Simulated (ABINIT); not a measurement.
# MoSe2 (R3m) in ABINIT: single point with BLYP

Aim: the single point of MoSe2 with BLYP.

Everything below comes from runs of ABINIT 10.8.3 (patched build). Logs are shortened: lines on timing, memory, paths and dates and some standing lists are left out, and cuts for length are marked. The log counts tension as positive stress, the text compression.

## Step 1: Starting point

Symmetry: R3m, No. 160, trigonal system. Conventional cell: a = 3.292 Å, b = 3.292 Å, c = 19.392 Å, α = 90.00°, β = 90.00°, γ = 120.00°. Around Mo (site symmetry 3m) lie 6 Se at 2.49 Å. Around Se (site symmetry 3m) lie 3 Mo at 2.49 Å. Around Se (site symmetry 3m) lie 3 Mo at 2.49 Å.

Measurements of this composition are mostly on another form, of space group No. 194.

## Step 2: Single point, BLYP

Input file run.abi:

```
# Pseudopotentials
pp_dirpath "./"
pseudos "Mo.upf, Se.upf"

# Structure
acell 6.7376330108 6.7376330108 6.7376330112 Angstrom
rprim
     0.2442995229     0.1410463954     0.9593871260
    -0.2442995229     0.1410463954     0.9593871260
     0.0000000000    -0.2820927909     0.9593871259
ntypat 2
znucl 42 34
natom 3
typat 1 2 2
xred
     0.6667000000     0.6667000000     0.6667000000
     0.2503666667     0.2503666667     0.2503666667
     0.4167000000     0.4167000000     0.4167000000

# Plane-wave basis
ecut 1170.089609 eV

# k points
kptopt 1
ngkpt 7 7 7
nshiftk 1
shiftk 0.0 0.0 0.0

# Exchange and correlation
ixc -106131

# Bands and occupations
nband 28
occopt 3
tsmear 0.00183747

# SCF cycle
nstep 100
tolvrs 1.0e-10

# Output
iomode 3
prtwf 0
prteig 0
prtebands 0
enunit 2
prtden 1
prtvha 1
prtvclmb 1
prtpot 1
prtelf 1
```

Potentials or basis: PseudoDojo NC SR PBE v0.4.1 standard.

On the command line:

```sh
$ abinit run.abi > log 2>&1
```

run.abo:

```text
.Version 10.8.3 of ABINIT
 Symmetries : space group R3 m (#160); Bravais hR (rhombohedral)
================================================================================
 Values of the parameters that define the memory need of the present run
     intxc =       0    ionmov =       0      iscf =       7    lmnmax =       6
     lnmax =       6     mgfft =      80  mpssoang =       3    mqgrid =    3001
     natom =       3  nloc_mem =       1    nspden =       1   nspinor =       1
    nsppol =       1      nsym =       6    n1xccc =    2501    ntypat =       2
    occopt =       3   xclevel =       2
       mpw =        5551          nfft =      512000          nkpt =          44
================================================================================
================================================================================

--------------------------------------------------------------------------------
------------- Echo of variables that govern the present computation ------------
--------------------------------------------------------------------------------
 -outvars: echo values of preprocessed input variables --------
            acell      1.2732281127E+01  1.2732281127E+01  1.2732281128E+01 Bohr
              amu      9.59400000E+01  7.89600000E+01
             ecut      4.30000000E+01 Hartree
           enunit           2
              ixc     -106131
         kptrlatt        7    0    0      0    7    0      0    0    7
          kptrlen      4.35468629E+01
            natom           3
            nband          28
            ngfft          80      80      80
             nkpt          44
            nstep         100
             nsym           6
           ntypat           2
           occopt           3
        prtebands           0
           prteig           0
           prtelf           1
           prtpot           1
         prtvclmb           1
           prtvha           1
            prtwf           0
            rprim      2.4429952290E-01  1.4104639540E-01  9.5938712600E-01
                      -2.4429952290E-01  1.4104639540E-01  9.5938712600E-01
                       0.0000000000E+00 -2.8209279090E-01  9.5938712590E-01
          spgroup         160
           tolvrs      1.00000000E-10
           tsmear      1.83747000E-03 Hartree
            typat      1  2  2
           xangst     -2.9897152508E-17 -5.2442652001E-10  1.2928643140E+01
                      -2.3005541824E-17 -1.9693851644E-10  4.8551091765E+00
                       2.7237595154E-18 -3.2777656255E-10  8.0806443626E+00
            xcart     -5.6497430184E-17 -9.9102249598E-10  2.4431594715E+01
                      -4.3474173425E-17 -3.7215985971E-10  9.1748266549E+00
                       5.1471595169E-18 -6.1940793371E-10  1.5270204766E+01
             xred      6.6670000000E-01  6.6670000000E-01  6.6670000000E-01
                       2.5036666670E-01  2.5036666670E-01  2.5036666670E-01
[... 141 lines left out ...]
    2      0.00000000000000     0.00000000000294    -0.02887635092438
    3      0.00000000000000    -0.00000000000271     0.02666023994132
 frms,max,avg= 1.3121328E-02 2.8876351E-02   0.000E+00  0.000E+00 -4.993E-08 h/b

 cartesian forces (eV/Angstrom) at end:
    1     -0.00000000000000    -0.00000000001159     0.11395700858324
    2      0.00000000000000     0.00000000015105    -1.48488166671063
    3      0.00000000000000    -0.00000000013945     1.37092465812739
 frms,max,avg= 6.7472580E-01 1.4848817E+00   0.000E+00  0.000E+00 -2.568E-06 e/A
 length scales= 12.732281127287 12.732281127287 12.732281128043 bohr
              =  6.737633010800  6.737633010800  6.737633011200 angstroms
 Fermi (or HOMO) energy (hartree) =   0.32567   Average Vxc (hartree)=  -0.39174
 Eigenvalues (hartree) for nkpt=  44  k points:
 kpt#   1, nband= 28, wtk=  0.00292, kpt=  0.0000  0.0000  0.0000 (reduced coord)
  -1.94520   -1.44294   -1.44294   -1.44281   -1.44281   -1.44106   -1.44106   -1.44089
  -1.44089   -1.44029   -1.44009   -0.99580   -0.98971   -0.98971   -0.24481   -0.19248
   0.07027    0.20218    0.20218    0.24016    0.24016    0.27091    0.27601    0.39477
   0.39477    0.41049    0.41049    0.50581
      occupation numbers for kpt#   1
   2.00000    2.00000    2.00000    2.00000    2.00000    2.00000    2.00000    2.00000
   2.00000    2.00000    2.00000    2.00000    2.00000    2.00000    2.00000    2.00000
   2.00000    2.00000    2.00000    2.00000    2.00000    2.00000    2.00000    0.00000
   0.00000    0.00000    0.00000    0.00000
 prteigrs : prtvol=0 or 1, do not print more k-points.

 Fermi (or HOMO) energy (eV) =   8.86204   Average Vxc (eV)= -10.65967
 Eigenvalues (   eV  ) for nkpt=  44  k points:
 kpt#   1, nband= 28, wtk=  0.00292, kpt=  0.0000  0.0000  0.0000 (reduced coord)
 -52.93156  -39.26430  -39.26430  -39.26073  -39.26073  -39.21314  -39.21314  -39.20873
 -39.20873  -39.19235  -39.18679  -27.09716  -26.93141  -26.93141   -6.66161   -5.23767
   1.91208    5.50157    5.50157    6.53502    6.53502    7.37171    7.51059   10.74224
  10.74224   11.17008   11.17008   13.76386
 prteigrs : prtvol=0 or 1, do not print more k-points.

--- !EnergyTerms
iteration_state     : {dtset: 1, }
comment             : Components of total free energy in Hartree
kinetic             :  1.79057504404387E+02
hartree             :  8.95430009336383E+01
xc                  : -5.84103433790359E+01
Ewald energy        : -1.80262044307487E+02
psp_core            :  8.42960423350188E+00
local_psp           : -2.53498296607802E+02
non_local_psp       : -9.72524226881473E+01
internal            : -3.12392997410945E+02
'-kT*entropy'       : -6.09698565195041E-08
total_energy        : -3.12392997471914E+02
total_energy_eV     : -8.50064651474803E+03
band_energy         : -3.68004372689548E+01
...

 Cartesian components of stress tensor (hartree/bohr^3)
  sigma(1 1)= -4.51851832E-04  sigma(3 2)= -1.22154088E-12
  sigma(2 2)= -4.51851869E-04  sigma(3 1)=  0.00000000E+00
  sigma(3 3)= -5.51349306E-04  sigma(2 1)=  0.00000000E+00

-Cartesian components of stress tensor (GPa)         [Pressure=  1.4270E+01 GPa]
- sigma(1 1)= -1.32939399E+01  sigma(3 2)= -3.59389736E-08
- sigma(2 2)= -1.32939410E+01  sigma(3 1)=  0.00000000E+00
- sigma(3 3)= -1.62212566E+01  sigma(2 1)=  0.00000000E+00

== END DATASET(S) ==============================================================
================================================================================

 -outvars: echo values of variables after computation  --------
            acell      1.2732281127E+01  1.2732281127E+01  1.2732281128E+01 Bohr
           etotal     -3.1239299747E+02
            fcart     -7.9812376312E-20 -2.2542992438E-13  2.2161109831E-03
                       9.8751470401E-21  2.9373963736E-12 -2.8876350924E-02
                       6.9937229272E-20 -2.7119664492E-12  2.6660239941E-02
            rprim      2.4429952290E-01  1.4104639540E-01  9.5938712600E-01
                      -2.4429952290E-01  1.4104639540E-01  9.5938712600E-01
                       0.0000000000E+00 -2.8209279090E-01  9.5938712590E-01
           strten     -4.5185183198E-04 -4.5185186902E-04 -5.5134930595E-04
                      -1.2215408839E-12  0.0000000000E+00  0.0000000000E+00
           xangst     -2.9897152508E-17 -5.2442652001E-10  1.2928643140E+01
                      -2.3005541824E-17 -1.9693851644E-10  4.8551091765E+00
                       2.7237595154E-18 -3.2777656255E-10  8.0806443626E+00
             xred      6.6670000000E-01  6.6670000000E-01  6.6670000000E-01
                       2.5036666670E-01  2.5036666670E-01  2.5036666670E-01
                       4.1670000000E-01  4.1670000000E-01  4.1670000000E-01
 Calculation completed.
```

Run time: 14 min. Hardware: 1 thread of Arm Neoverse V1, shared host; peak memory 0.33 GiB.

What came out:

```yaml
Free_energy: -8500.6465 eV
Pressure: 14.3 GPa
Largest_force: 1.485 eV/Å
Band_gap_on_the_k_mesh: 1.04 eV, indirect (least direct gap 1.80 eV)
Valence_electrons_inside_the_program's_atomic_spheres: Mo 10.57; Se 13.33
```

Forces in eV/Å, atoms in the order of the input:
```
Mo   0.000  0.000  0.114
Se   0.000  0.000 -1.485
Se   0.000  0.000  1.371
```

Levels at points of the mesh, in eV from the valence-band top:
| k point | band 19 | band 20 | band 21 | band 22 | band 23 | band 24 | band 25 | band 26 | band 27 | band 28 |
| --- | --- | --- | --- | --- | --- | --- | --- | --- | --- | --- |
| (0.00, 0.00, 0.00) | -2.91 | -1.87 | -1.87 | -1.03 | -0.90 | 2.34 | 2.34 | 2.76 | 2.76 | 5.36 |

Caveat: the potentials were made for another functional, which shifts forces and pressure; an odd mesh through Γ misses points on the zone boundary, where band edges often lie.
